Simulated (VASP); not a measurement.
# HfO2 (Fm-3m) in VASP: a series of runs

Runs on HfO2. Level: PBE. Tasks: single point.

All numbers are computed with VASP 6.6.1; they aren't measurements. Logs are shortened: lines on timing, memory, paths and dates and some standing lists are left out, and cuts for length are marked.

### 1 Starting point

The structure is cubic, space group Fm-3m (No. 225). The conventional cell has a = 5.115 Å, b = 5.115 Å, c = 5.115 Å, α = 90.00°, β = 90.00°, γ = 90.00°. Around Hf (site symmetry m-3m) lie 8 O at 2.21 Å. O (site symmetry -43m) is surrounded by 4 Hf at 2.21 Å.

Measurements of this composition are mostly on another form, of space group No. 14.

### 2 Single point, PBE

The input, INCAR:

```
ADDGRID  = False        
ALGO     = Normal         # electronic algorithm
EDIFF    = 1E-7           # SCF threshold, eV
ENCUT    = 400            # plane-wave cutoff, eV
GGA      = PE             # functional
ISIF     = 2              # what is computed and relaxed
ISMEAR   = 0              # smearing method
LASPH    = True           # aspherical terms in the spheres
LCHARG   = False          # write CHGCAR
LREAL    = False          # projectors in reciprocal space
LWAVE    = False          # write WAVECAR
NELM     = 100            # most SCF steps
PREC     = Normal         # precision mode
SIGMA    = 0.05           # smearing width, eV
```

The input, KPOINTS:

```
k-points
0
Gamma
  5 5 5
```

The input, POSCAR:

```
HfO2
1.0
    0.0000000000      2.5575000000      2.5575000000
    2.5575000000      0.0000000000      2.5575000000
    2.5575000000      2.5575000000      0.0000000000
Hf O
1 2
Direct
    0.0000000000      0.0000000000      0.0000000000
    0.7500000000      0.7500000000      0.7500000000
    0.2500000000      0.2500000000      0.2500000000
```

Potentials or basis: VASP PAW PBE potentials, release 64 (Hf_pv, O).

Launch:

```
$ cat potpaw_PBE.64/Hf_pv/POTCAR potpaw_PBE.64/O/POTCAR > POTCAR
$ mpirun -np 1 vasp_std > vasp.out
```

OUTCAR:

```text
EDIFF = 1E-7
   ENCUT = 400
   GGA = PE
   ISIF = 2
   ISMEAR = 0
   LASPH = True
   LREAL = False
   NELM = 100
   PREC = Normal

 Found     10 irreducible k-points:

 Following reciprocal coordinates:
            Coordinates               Weight
  0.000000  0.000000  0.000000      1.000000
  0.200000  0.000000  0.000000      8.000000
  0.400000  0.000000  0.000000      8.000000
  0.200000  0.200000  0.000000      6.000000
  0.400000  0.200000  0.000000     24.000000
 -0.400000  0.200000  0.000000     24.000000
   k-points           NKPTS =     10   k-points in BZ     NKDIM =     10   number of bands    NBANDS=     15
   number of dos      NEDOS =    301   number of ions     NIONS =      3
   total plane-waves  NPLWV =   5832
   dimension x,y,z NGX =    18 NGY =   18 NGZ =   18
   dimension x,y,z NGXF=    36 NGYF=   36 NGZF=   36
   ions per type =               1   2
   NGX,Y,Z   is equivalent  to a cutoff of   8.27,  8.27,  8.27 a.u.
   NGXF,Y,Z  is equivalent  to a cutoff of  16.55, 16.55, 16.55 a.u.
 SYSTEM =  unknown system
   PREC   = normal    normal or accurate (medium, high low for compatibility)
   ISTART =      0    job   : 0-new  1-cont  2-samecut
   ICHARG =      2    charge: 1-file 2-atom 10-const
   ISPIN  =      1    spin polarized calculation?
   LNONCOLLINEAR =      F non collinear calculations
   LSORBIT =      F    spin-orbit coupling
   LASPH  =      T    aspherical Exc in radial PAW
   ENCUT  =  400.0 eV  29.40 Ry    5.42 a.u.   5.90  5.90  5.90*2*pi/ulx,y,z
   NELM   =    100;   NELMIN=  2; NELMDL= -5     # of ELM steps
   EDIFF  = 0.1E-06   stopping-criterion for ELM
   LREAL  =      F    real-space projection
   EDIFFG = 0.1E-05   stopping-criterion for IOM
   NSW    =      0    number of steps for IOM
   IBRION =     -1    ionic relax: 0-MD 1-quasi-New 2-CG
   NFREE  =      0    steps in history (QN), initial steepest desc. (CG)
   ISIF   =      2    stress and relaxation
   ISYM   =      2    0-nonsym 1-usesym 2-fastsym
   POTIM  = 0.5000    time-step for ionic-motion
   TEBEG  =    0.0;   TEEND  =   0.0 temperature during run
   PSTRESS=    0.0 pullay stress
   NELECT =      22.0000    total number of electrons
   NUPDOWN=      -1.0000    fix difference up-down
   EMIN   =  10.00;   EMAX   =-10.00  energy-range for DOS
   EFERMI =   0.00;   METHOD = LEGACY
   ISMEAR =     0;   SIGMA  =   0.05  broadening in eV -4-tet -1-fermi 0-gaus
   EFERMI_NEDOS =   21; number of points for ismear=-14 and -15
   IALGO  =     38    algorithm
   IMIX   =      4    mixing-type and parameters
     AMIX     =   0.40;   BMIX     =  1.00
     AMIX_MAG =   1.60;   BMIX_MAG =  1.00
  volume/ion in A,a.u.               =      11.15        75.26
  Fermi-wavevector in a.u.,A,eV,Ry     =   1.423607  2.690227 27.574337  2.026657
  Thomas-Fermi vector in A             =   2.544186
   LORBIT       =      0    0 simple, 1 ext, 2 COOP (PROOUT), +10 PAW based schemes
   GGA     = PE    functional components
   LHFCALC =     F    Hartree Fock is set to
   AEXX    =    0.0000 exact exchange contribution
   IVDW    =     0    specifies the selected vdW correction
   LEPSILON=     F    determine dielectric tensor
   LRPA    =     F    only Hartree local field effects (RPA)
 non-spin polarized calculation
 Gauss-broadening in eV      SIGMA  =   0.05
  energy-cutoff  :      400.00
  volume of cell :       33.46
 maximum number of plane-waves:       620
   NGX = 11   NGY = 11   NGZ = 11

 number of electron      21.9999966 magnetization

 Free energy of the ion-electron system (eV)
  ---------------------------------------------------
  ext. energy  EPLUGINS =         0.00000000
  ---------------------------------------------------
  free energy    TOTEN  =       -30.27826967 eV

  energy without entropy =      -30.27826967  energy(sigma->0) =      -30.27826967

 E-fermi :   4.0899     XC(G=0): -11.6960

 val. band max:        3.8553689176   @ k =  -0.4000   0.4000   0.0000
 cond. band min:       7.8701377410   @ k =   0.0000   0.0000   0.0000
 fundamental gap:      4.0147688234
 Fermi energy:         4.0898829513

 k-point     1 :       0.0000    0.0000    0.0000
  band No.  band energies     occupation
      1     -25.7584      2.00000
      2     -25.7584      2.00000
      3     -25.7584      2.00000
      4     -14.5180      2.00000
      5     -11.6220      2.00000
      6      -1.1375      2.00000
      7      -1.1370      2.00000
      8      -1.1370      2.00000
      9       3.4510      2.00000
     10       3.4520      2.00000
     11       3.4520      2.00000
     12       7.8701      0.00000
     13       7.8701      0.00000
     14       9.6750      0.00000
     15      14.1483      0.00000

 k-point     2 :       0.2000    0.0000    0.0000
  band No.  band energies     occupation
      1     -25.8957      2.00000
      2     -25.7737      2.00000
      3     -25.7737      2.00000
      4     -14.0592      2.00000
      5     -11.9727      2.00000
      6      -0.7883      2.00000
      7      -0.7879      2.00000
      8      -0.2141      2.00000
      9       2.4663      2.00000
     10       2.8747      2.00000
     11       2.8755      2.00000
     12       8.4151      0.00000
     13       8.4153      0.00000
     14      10.8492      0.00000
     15      12.9897      0.00000
[... 41 lines left out ...]
      3     -25.8231      2.00000
      4     -13.2130      2.00000
      5     -12.4702      2.00000
      6      -0.5768      2.00000
      7      -0.1670      2.00000
      8       0.0565      2.00000
      9       1.9293      2.00000
     10       2.8201      2.00000
     11       2.8712      2.00000
     12       8.5798      0.00000
     13       8.7594      0.00000
     14      11.1401      0.00000
     15      12.3391      0.00000

 k-point     6 :      -0.4000    0.2000    0.0000
  band No.  band energies     occupation
      1     -26.0883      2.00000
      2     -25.9049      2.00000
      3     -25.8173      2.00000
      4     -13.0508      2.00000
      5     -12.4772      2.00000
      6      -0.7464      2.00000
      7       0.1761      2.00000
      8       0.3821      2.00000
      9       1.7621      2.00000
     10       2.4373      2.00000
     11       2.9580      2.00000
     12       8.4374      0.00000
     13       9.0265      0.00000
     14      10.8295      0.00000
     15      11.9669      0.00000

 [... further k-points ...]

------------------------ aborting loop because EDIFF is reached ----------------------------------------

  FORCE on cell =-STRESS in cart. coord.  units (eV):
  Direction    XX          YY          ZZ          XY          YZ          ZX
  --------------------------------------------------------------------------------------
  -------------------------------------------------------------------------------------
  Total       -2.4468316     -2.4468316     -2.4468316      0.0000000      0.0000000      0.0000000
  in kB     -117.1757505   -117.1757505   -117.1757505      0.0000000      0.0000000      0.0000000
  external PRESSURE =    -117.1757505 kB  Pullay stress =       0.0000000 kB

 VOLUME and BASIS-vectors are now :
 -----------------------------------------------------------------------------
  energy-cutoff  :      400.00
  volume of cell :       33.46
      direct lattice vectors                 reciprocal lattice vectors
     0.000000000  2.557500000  2.557500000    -0.195503421  0.195503421  0.195503421
     2.557500000  0.000000000  2.557500000     0.195503421 -0.195503421  0.195503421
     2.557500000  2.557500000  0.000000000     0.195503421  0.195503421 -0.195503421

 POSITION                                       TOTAL-FORCE (eV/Angst)
 -----------------------------------------------------------------------------------
      0.00000      0.00000      0.00000         0.000000     -0.000000      0.000000
      3.83625      3.83625      3.83625         0.000000      0.000000      0.000000
      1.27875      1.27875      1.27875        -0.000000     -0.000000     -0.000000
 -----------------------------------------------------------------------------------
    total drift:                                0.000000      0.000000      0.000000

  FREE ENERGIE OF THE ION-ELECTRON SYSTEM (eV)
  ---------------------------------------------------
  free  energy   TOTEN  =       -30.2782696689 eV

  energy  without entropy=      -30.2782696689  energy(sigma->0) =      -30.27826967
```

Run time: 9.4 s. Hardware: 1 thread of AMD EPYC 7R43 (Zen 3), shared host; peak memory 0.08 GiB.

The run converged, but some of its settings lie outside the range that counts as converged, so its numbers aren't taken as properties of the crystal.

What came out:

* Free energy: -30.2783 eV
* Band gap on the k mesh: 4.01 eV, indirect (least direct gap 4.34 eV)

Caveat: the k mesh is coarse (spacing up to 0.43 Å⁻¹), so the values aren't converged; the cutoff is under 1.25 times the usual one of these potentials, so pressure, stress and relaxed cells hold a basis-set (Pulay) error; spin-orbit coupling is left out, which moves the levels of the heavy elements; an odd mesh through Γ misses points on the zone boundary, where band edges often lie.

### 3 Single point, PBE

INCAR is that of step 2.

KPOINTS is that of step 2.

The input, POSCAR:

```
HfO2
1.0
    0.0000000000      2.5575000000      2.5575000000
    2.5575000000      0.0000000000      2.5575000000
    2.5575000000      2.5575000000      0.0000000000
Hf O
1 2
Direct
    0.0043290000      0.0365390000     -0.0536760000
    0.7378460000      0.7681010000      0.7539370000
    0.2618940000      0.2143190000      0.2323620000
```

Potentials or basis: VASP PAW PBE potentials, release 64 (Hf_pv, O).

Launch:

```
$ cat potpaw_PBE.64/Hf_pv/POTCAR potpaw_PBE.64/O/POTCAR > POTCAR
$ mpirun -np 1 vasp_std > vasp.out
```

OUTCAR:

```text
EDIFF = 1E-7
   ENCUT = 400
   GGA = PE
   ISIF = 2
   ISMEAR = 0
   LASPH = True
   LREAL = False
   NELM = 100
   PREC = Normal

 Found     63 irreducible k-points:

 Following reciprocal coordinates:
            Coordinates               Weight
  0.000000  0.000000  0.000000      1.000000
  0.200000  0.000000  0.000000      2.000000
  0.000000  0.200000  0.000000      2.000000
  0.000000  0.000000  0.200000      2.000000
  0.200000  0.200000  0.200000      2.000000
  0.400000  0.000000  0.000000      2.000000
   k-points           NKPTS =     63   k-points in BZ     NKDIM =     63   number of bands    NBANDS=     15
   number of dos      NEDOS =    301   number of ions     NIONS =      3
   total plane-waves  NPLWV =   5832
   dimension x,y,z NGX =    18 NGY =   18 NGZ =   18
   dimension x,y,z NGXF=    36 NGYF=   36 NGZF=   36
   ions per type =               1   2
   NGX,Y,Z   is equivalent  to a cutoff of   8.27,  8.27,  8.27 a.u.
   NGXF,Y,Z  is equivalent  to a cutoff of  16.55, 16.55, 16.55 a.u.
 SYSTEM =  unknown system
   PREC   = normal    normal or accurate (medium, high low for compatibility)
   ISTART =      0    job   : 0-new  1-cont  2-samecut
   ICHARG =      2    charge: 1-file 2-atom 10-const
   ISPIN  =      1    spin polarized calculation?
   LNONCOLLINEAR =      F non collinear calculations
   LSORBIT =      F    spin-orbit coupling
   LASPH  =      T    aspherical Exc in radial PAW
   ENCUT  =  400.0 eV  29.40 Ry    5.42 a.u.   5.90  5.90  5.90*2*pi/ulx,y,z
   NELM   =    100;   NELMIN=  2; NELMDL= -5     # of ELM steps
   EDIFF  = 0.1E-06   stopping-criterion for ELM
   LREAL  =      F    real-space projection
   EDIFFG = 0.1E-05   stopping-criterion for IOM
   NSW    =      0    number of steps for IOM
   IBRION =     -1    ionic relax: 0-MD 1-quasi-New 2-CG
   NFREE  =      0    steps in history (QN), initial steepest desc. (CG)
   ISIF   =      2    stress and relaxation
   ISYM   =      2    0-nonsym 1-usesym 2-fastsym
   POTIM  = 0.5000    time-step for ionic-motion
   TEBEG  =    0.0;   TEEND  =   0.0 temperature during run
   PSTRESS=    0.0 pullay stress
   NELECT =      22.0000    total number of electrons
   NUPDOWN=      -1.0000    fix difference up-down
   EMIN   =  10.00;   EMAX   =-10.00  energy-range for DOS
   EFERMI =   0.00;   METHOD = LEGACY
   ISMEAR =     0;   SIGMA  =   0.05  broadening in eV -4-tet -1-fermi 0-gaus
[... 23 lines left out ...]

 Free energy of the ion-electron system (eV)
  ---------------------------------------------------
  ext. energy  EPLUGINS =         0.00000000
  ---------------------------------------------------
  free energy    TOTEN  =       -30.07106158 eV

  energy without entropy =      -30.07106158  energy(sigma->0) =      -30.07106158

 E-fermi :   4.3975     XC(G=0): -11.6857

 val. band max:        4.0739949384   @ k =   0.2000  -0.4000  -0.4000
 cond. band min:       7.9502415441   @ k =   0.0000   0.0000   0.0000
 fundamental gap:      3.8762466057
 Fermi energy:         4.3974554506

 k-point     1 :       0.0000    0.0000    0.0000
  band No.  band energies     occupation
      1     -25.7442      2.00000
      2     -25.6948      2.00000
      3     -25.6668      2.00000
      4     -14.5751      2.00000
      5     -11.6765      2.00000
      6      -1.3334      2.00000
      7      -1.1925      2.00000
      8      -0.7824      2.00000
      9       3.1956      2.00000
     10       3.2188      2.00000
     11       3.5369      2.00000
     12       7.9502      0.00000
     13       8.3155      0.00000
     14       9.4855      0.00000
[... 77 lines left out ...]
      2     -25.7845      2.00000
      3     -25.7262      2.00000
      4     -13.3131      2.00000
      5     -12.4244      2.00000
      6      -0.3082      2.00000
      7       0.0301      2.00000
      8       1.0536      2.00000
      9       1.3361      2.00000
     10       1.9863      2.00000
     11       2.3549      2.00000
     12       8.5076      0.00000
     13       8.9456      0.00000
     14      10.5232      0.00000
     15      12.7164      0.00000

 [... further k-points ...]

------------------------ aborting loop because EDIFF is reached ----------------------------------------

  FORCE on cell =-STRESS in cart. coord.  units (eV):
  Direction    XX          YY          ZZ          XY          YZ          ZX
  --------------------------------------------------------------------------------------
  -------------------------------------------------------------------------------------
  Total       -1.1987157     -1.8493993     -1.7375272      0.4693027      0.6829706     -0.0743988
  in kB      -57.4050189    -88.5654518    -83.2080368     22.4743290     32.7066220     -3.5628650
  external PRESSURE =     -76.3928358 kB  Pullay stress =       0.0000000 kB

 VOLUME and BASIS-vectors are now :
 -----------------------------------------------------------------------------
  energy-cutoff  :      400.00
  volume of cell :       33.46
      direct lattice vectors                 reciprocal lattice vectors
     0.000000000  2.557500000  2.557500000    -0.195503421  0.195503421  0.195503421
     2.557500000  0.000000000  2.557500000     0.195503421 -0.195503421  0.195503421
     2.557500000  2.557500000  0.000000000     0.195503421  0.195503421 -0.195503421

 POSITION                                       TOTAL-FORCE (eV/Angst)
 -----------------------------------------------------------------------------------
      2.51367      2.43130      0.10452         0.160502      0.108861     -0.261433
      3.89261      3.81524      3.85146        -1.622136     -0.102995     -0.537308
      1.14239      1.26406      1.21791         1.461634     -0.005865      0.798740
 -----------------------------------------------------------------------------------
    total drift:                                0.000268      0.003357     -0.002539

  FREE ENERGIE OF THE ION-ELECTRON SYSTEM (eV)
  ---------------------------------------------------
  free  energy   TOTEN  =       -30.0710615770 eV

  energy  without entropy=      -30.0710615770  energy(sigma->0) =      -30.07106158
```

It took 28 s on 1 thread of AMD EPYC 7R43 (Zen 3), shared host; peak memory 0.09 GiB.

These settings aren't checked as converged: the numbers below hold their error.

Results:

- Free energy: -30.0711 eV
- Largest force: 1.712 eV/Å
- Band gap on the k mesh: 3.88 eV, indirect (least direct gap 3.94 eV)

Caveat: the k mesh is coarse (spacing up to 0.43 Å⁻¹), so the values aren't converged; the cutoff is under 1.25 times the usual one of these potentials, so pressure, stress and relaxed cells hold a basis-set (Pulay) error; spin-orbit coupling is left out, which moves the levels of the heavy elements; an odd mesh through Γ misses points on the zone boundary, where band edges often lie.

### 4 Single point, PBE

Changes to INCAR since step 3:

```diff
@@ -9,6 +9,6 @@
 LCHARG   = False          # write CHGCAR
-LREAL    = False          # projectors in reciprocal space
+LREAL    = Auto         
 LWAVE    = False          # write WAVECAR
 NELM     = 100            # most SCF steps
-PREC     = Normal         # precision mode
+PREC     = Accurate       # precision mode
 SIGMA    = 0.05           # smearing width, eV
```

KPOINTS is that of step 3.

The input, POSCAR:

```
HfO2
1.0
    0.0000000000      2.5575000000      2.5575000000
    2.5575000000      0.0000000000      2.5575000000
    2.5575000000      2.5575000000      0.0000000000
Hf O
1 2
Direct
    0.0000000000      0.0000000000      0.0000000000
    0.7500000000      0.7500000000      0.7500000000
    0.2500000000      0.2500000000      0.2500000000
```

Launch:

```
$ cat potpaw_PBE.64/Hf_pv/POTCAR potpaw_PBE.64/O/POTCAR > POTCAR
$ mpirun -np 1 vasp_std > vasp.out
```

Wall time 24 s (1 thread of AMD EPYC 7R43 (Zen 3), shared host); peak memory 0.1 GiB.

These settings aren't checked as converged: the numbers below hold their error.

Results:

```yaml
Free_energy: -30.2742 eV
Band_gap_on_the_k_mesh: 4.01 eV, indirect (least direct gap 4.34 eV)
```

Caveat: the k mesh is coarse (spacing up to 0.43 Å⁻¹), so the values aren't converged; the cutoff is under 1.25 times the usual one of these potentials, so pressure, stress and relaxed cells hold a basis-set (Pulay) error; spin-orbit coupling is left out, which moves the levels of the heavy elements; an odd mesh through Γ misses points on the zone boundary, where band edges often lie.

### 5 Single point, PBE

INCAR is that of step 4.

KPOINTS is that of step 4.

The input, POSCAR:

```
HfO2
1.0
    0.0000000000      2.5575000000      2.5575000000
    2.5575000000      0.0000000000      2.5575000000
    2.5575000000      2.5575000000      0.0000000000
Hf O
1 2
Direct
    0.0043290000      0.0365390000     -0.0536760000
    0.7378460000      0.7681010000      0.7539370000
    0.2618940000      0.2143190000      0.2323620000
```

Launch:

```
$ cat potpaw_PBE.64/Hf_pv/POTCAR potpaw_PBE.64/O/POTCAR > POTCAR
$ mpirun -np 1 vasp_std > vasp.out
```

Run time: 74 s. Hardware: 1 thread of AMD EPYC 7R43 (Zen 3), shared host; peak memory 0.12 GiB.

The run converged, but some of its settings lie outside the range that counts as converged, so its numbers aren't taken as properties of the crystal.

What came out:

| Quantity | Value |
| --- | --- |
| Free energy | -30.0667 eV |
| Largest force | 1.712 eV/Å |
| Band gap on the k mesh | 3.88 eV, indirect (least direct gap 3.94 eV) |

Caveat: the k mesh is coarse (spacing up to 0.43 Å⁻¹), so the values aren't converged; the cutoff is under 1.25 times the usual one of these potentials, so pressure, stress and relaxed cells hold a basis-set (Pulay) error; spin-orbit coupling is left out, which moves the levels of the heavy elements; an odd mesh through Γ misses points on the zone boundary, where band edges often lie.
